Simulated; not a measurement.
# MnNi3 (Pm-3m): settings compared, part 2 of 2

The steps go on from the part before.

## (4) Single point, B3LYP, collinear spin, ferromagnetic start

The input, input:

```
crystal:
  lattice:
    - [3.593, 0.0, 0.0]
    - [0.0, 3.593, 0.0]
    - [0.0, 0.0, 3.593]
  atoms:
    - { symbol: Ni, position: [0.5, 0.5, 0.0], spin: 1.0 }
    - { symbol: Ni, position: [0.5, 0.0, 0.5], spin: 1.0 }
    - { symbol: Ni, position: [0.0, 0.5, 0.5], spin: 1.0 }
    - { symbol: Mn, position: [0.0, 0.0, 0.0], spin: 4.0 }
hamiltonian:
  xc: b3lyp
  pseudopotentials: { kind: paw }
magnetization:
  spin_polarized: true
kpoints:
  mp_grid: { grid: [4, 4, 4] }
scf:
  occupations: { method: fermi_dirac, width: 0.05 }
output:
  forces: true
  stress: true
  eigenvalues: true
  write_density: true
  write_potential: true
  elf: true
  volumetric_format: npy
```

Potentials or basis: built-in PAW.

Log:

```text
Warning: output.stress: scf.convergence.dr2_threshold = 1e-7 eV (the SCF's general default) is looser than the 4e-10 eV advised for a printed stress (1e-10 eV for each atom of the cell: 4). What an SCF threshold leaves in a stress goes as its square root, and in the free energy as the threshold itself, and one threshold admits the most on a small cell: of the crystals measured, under no hybrid functional and no lock of the moments, on runs that ended without the residual-converged pass, on stresses that held no estimate of that error, the worst erred by over 100 MPa in a component at 1e-7 eV an atom and by under 5 at 1e-10. Set scf.convergence.dr2_threshold to 4e-10 eV or tighter. The threshold is an SCF's pass mark: one that does not reach it within its budget of iterations ends unconverged, or closes short of it on a stop that the run arms, and scf.convergence.dr2_threshold's page says what that costs each kind of run
[... 241 lines left out ...]
  k-point 9 ↓: bands = ["-89.7574", "-89.7574", "-89.7574", "-63.2917", "-49.0872", "-49.0057", "-49.0057", "-49.0057", "-48.8914", "-48.8914", "-48.8769", "-48.8769", "-48.8769", "-30.7391", "-30.7391", "-30.7391", "12.1597", "12.5915", "12.5915", "12.5915", "14.5611", "14.5611", "14.5611", "14.9451", "14.9451", "14.9451", "15.2367", "15.2367", "16.6828", "17.4472", "17.4472", "17.4472", "18.4548", "18.4548", "18.4548", "20.4566", "20.4566", "20.4566", "21.5792", "21.5792", "25.6210", "25.8020", "25.8020", "25.8020", "39.5326", "39.5326"]
```

rho_z.tsv:

```text
# z_ang	rho[e/angstrom^3]	rho_spin[e/angstrom^3]
# format = dft-planar-average/11
# lattice	3.593000000	0.000000000	0.000000000
# lattice	0.000000000	3.593000000	0.000000000
# lattice	0.000000000	0.000000000	3.593000000
# sites	4
# site	28	1.796500000	1.796500000	0.000000000
# site	28	1.796500000	0.000000000	1.796500000
# site	28	0.000000000	1.796500000	1.796500000
# site	25	0.000000000	0.000000000	0.000000000
0.000000	3.270941e0	4.322402e-1
0.143720	2.842890e0	3.938821e-1
0.287440	1.933171e0	2.861351e-1
0.431160	1.124754e0	1.619990e-1
0.574880	6.346894e-1	7.440026e-2
0.718600	4.066483e-1	2.541158e-2
[... 17 lines left out ...]
3.305560	1.933171e0	2.861351e-1
3.449280	2.842890e0	3.938821e-1
```

v_z.tsv:

```text
# z_ang	v_es[eV]	v_tot_up[eV]	v_tot_dn[eV]
# format = dft-planar-average/11
# xc	b3lyp
# density_cutoff_ev	1680
# datasets	Ni=:simpson_from_first_knot:soft:fock:shift=-873127	Mn=:simpson_from_first_knot:soft:fock:shift=-733730
# lattice	3.593000000	0.000000000	0.000000000
# lattice	0.000000000	3.593000000	0.000000000
# lattice	0.000000000	0.000000000	3.593000000
# sites	4
# site	28	1.796500000	1.796500000	0.000000000
# site	28	1.796500000	0.000000000	1.796500000
# site	28	0.000000000	1.796500000	1.796500000
# site	25	0.000000000	0.000000000	0.000000000
0.000000	1.012890e0	-1.026422e1	-9.918968e0
0.143720	1.640399e0	-9.471278e0	-9.121665e0
0.287440	3.513400e0	-7.158551e0	-6.813008e0
0.431160	6.428334e0	-3.640967e0	-3.343615e0
0.574880	9.862441e0	4.563081e-1	6.355619e-1
0.718600	1.296735e1	4.127603e0	4.140508e0
[... 17 lines left out ...]
3.305560	3.513400e0	-7.158551e0	-6.813008e0
3.449280	1.640399e0	-9.471278e0	-9.121665e0
```

Run time: 36 s. Hardware: 1 × NVIDIA H100 80GB HBM3 with 2 threads of AMD EPYC 7R13 (Zen 3), shared host; peak memory 1.8 GiB.

Results:

```
Free energy            : -21441.7208 eV
Pressure               : 3.9 GPa
Band gap on the k mesh : none (metal or under the smearing width)
Net moment             : 5.53 μB per cell
Absolute moment        : 6.80 μB per cell
Site moments           : Ni +0.71; Mn +3.75 μB
```

Caveat: the k mesh is coarse (spacing up to 0.44 Å⁻¹), so the values aren't converged, least of all with exact exchange; the magnetic or orbital state may not be the lowest; the PAW data sets come from PBE, with cores solved anew for the run's functional, which leaves a small shift of forces and pressure; the thresholds are loose for stress.

## (5) Single point, r2SCAN0, collinear spin, ferromagnetic start

Edit input of step 4 so:

```diff
@@ -11,3 +11,3 @@
 hamiltonian:
-  xc: b3lyp
+  xc: r2scan0
   pseudopotentials: { kind: paw }
```

Wall time 46 s (1 × NVIDIA H100 80GB HBM3 with 2 threads of AMD EPYC 7R13 (Zen 3), shared host); peak memory 1.9 GiB.

It converged, with:

```
Free energy            : -21430.2920 eV
Pressure               : -4.3 GPa
Band gap on the k mesh : none (metal or under the smearing width)
Net moment             : 5.71 μB per cell
Absolute moment        : 8.07 μB per cell
Site moments           : Ni +0.84; Mn +3.90 μB
```

Levels at points of the mesh, in eV from the Fermi level:
Spin up:
```
              k point  band 34  band 35  band 36  band 37  band 38  band 39  band 40  band 41
   (0.00, 0.00, 0.00)    -2.70    -2.24    -2.24    -2.24     3.75     3.75     3.75    10.50
  (0.00, 0.00, -0.50)    -3.39    -3.38    -3.11    -3.01    -2.26     9.15     9.15     9.37
 (0.00, -0.50, -0.50)    -3.74    -3.74    -3.33     0.58     0.58     1.21     1.32    12.91
(-0.50, -0.50, -0.50)    -2.61    -2.50    -2.50     0.66     0.66     0.66     0.95     6.80
```
Spin down:
```tsv
k point	band 29	band 30	band 31	band 32	band 33	band 34	band 35	band 36
(0.00, 0.00, 0.00)	1.57	2.41	2.41	2.41	2.56	2.56	2.56	4.69
(0.00, 0.00, -0.50)	-1.99	-1.05	-1.05	-0.34	2.55	3.53	3.53	4.22
(0.00, -0.50, -0.50)	-1.87	-1.87	-1.83	-1.17	1.20	3.25	3.25	4.28
(-0.50, -0.50, -0.50)	-1.33	-1.15	-1.15	-1.15	2.04	2.04	2.04	4.23
```

Caveat: the k mesh is coarse (spacing up to 0.44 Å⁻¹), so the values aren't converged, least of all with exact exchange; the magnetic or orbital state may not be the lowest; the pressure holds a Pulay correction of +0.5 GPa for the finite cutoff; the PAW data sets come from PBE, with cores solved anew for the run's functional, which leaves a small shift of forces and pressure; the thresholds are loose for stress.

## (6) Summary

| level | cutoff (eV) | gap on the mesh (eV) | pressure (GPa) | moment (μB) |
| --- | --- | --- | --- | --- |
| PBE0 | 420 | none | -1.1 | 5.81 |
| PBEsol0 | 420 | none | -7.6 | 5.81 |
| B3LYP | 420 | none | 3.9 | 5.53 |
| r2SCAN0 | 500 | none | -4.3 | 5.71 |

Alike in all rows: task single point; potentials or basis built-in PAW; spin collinear, ferromagnetic start; cell as given; k mesh 4 × 4 × 4; smearing fermi-dirac 0.05 eV; the mesh is coarse, so values aren't converged.

Caveats: all runs use coarse meshes; the magnetic or orbital state may not be the lowest; the PAW data sets come from PBE, with cores solved anew for the run's functional, which leaves a small shift of forces and pressure; the thresholds are loose for stress.

Absolute energies hang on the potentials; compare differences alone.
